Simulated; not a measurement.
YbP:

```
CELL_PARAMETERS angstrom
0.00000 2.77575 2.77575
2.77575 0.00000 2.77575
2.77575 2.77575 0.00000
ATOMIC_POSITIONS crystal
Yb 0.50000 0.50000 0.50000
P 0.00000 0.00000 0.00000
```

Program: an electronic-structure code. Alike in all runs: task band structure; potentials or basis built-in PAW; cell as given; cutoff (eV) 420; smearing fermi-dirac 0.05 eV. Hardware: 2 threads of Arm Neoverse V1, on a shared host.

Task: Order these runs on this cell by their wall time, lowest first.
A. level HSE06; spin collinear, ferromagnetic start; k mesh 4 × 4 × 4; points for each segment of the path 4; mesh quality coarse
B. level PBEsol; spin non-collinear, ferromagnetic start, SOC; k mesh 6 × 6 × 6; points for each segment of the path 14; mesh quality not flagged
C. level PBEsol; spin collinear, ferromagnetic start; k mesh 8 × 8 × 8; points for each segment of the path 14; mesh quality not flagged

Result: C (6.2 s), B (57 s), A (210 s).

Caveats: some runs use coarse meshes; the starting moments weren't kept (some runs); the magnetic or orbital state may not be the lowest (some runs).
